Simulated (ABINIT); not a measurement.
Runs of ABINIT 10.8.3 (patched build) on TePd. It takes space group P6_3/mmc (No. 194, hexagonal). Conventional cell: a = 4.152 Å, b = 4.152 Å, c = 5.672 Å, α = 90.00°, β = 90.00°, γ = 120.00°. Te (site symmetry -6m2) is surrounded by 6 Pd at 2.79 Å. Around Pd (site symmetry -3m) lie 6 Te at 2.79 Å and 2 Pd at 2.84 Å. 

```csv
task,level,potentials or basis,k mesh,cutoff (eV),fine-grid cutoff,mesh quality,gap on the mesh (eV),pressure (GPa)
single point,PBE,JTH PAW PBE v2.0,3 × 3 × 2,599,1197.3 eV,coarse,none,(a)
single point,PBE,JTH PAW PBE v2.0,4 × 4 × 3,599,1197.3 eV,coarse,none,5.7
band structure,LDA,JTH PAW LDA v2.0,7 × 7 × 5,626,1224.51 eV,not flagged,none,-2.5
band structure,revPBE,JTH PAW PBE v2.0,7 × 7 × 5,599,1197.3 eV,not flagged,none,(b)
single point,LDA,JTH PAW LDA v2.0,3 × 3 × 2,626,1224.51 eV,coarse,none,-2.0
```

Alike in all rows: no spin polarisation; cell as given; smearing fermi-dirac 0.05 eV.

**Question.** Estimate the missing entries.

**Answer.** (a) 5.8; (b) 7.4.

Caveats: some runs use coarse meshes; spin-orbit coupling is left out, which moves the levels of the heavy elements (some runs); the PAW data sets were made with another functional, which shifts forces and pressure a little (some runs).

A k mesh can miss the band edges, and the runs leave out spin-orbit coupling on Pd, Te.

A gap of «none» marks a metal or a gap under the smearing width.

Wall time of the runs with 4 atoms in the input: LDA single point, 37 s; PBE single point (2 runs), 38 to 50 s each; revPBE band structure, 7 min; LDA band structure, 7.1 min. They ran on one thread of Arm Neoverse V1. Launch command: `abinit run.abi > log 2>&1`. This isn't a like-for-like benchmark. The hosts were shared with other jobs, which can slow a run.
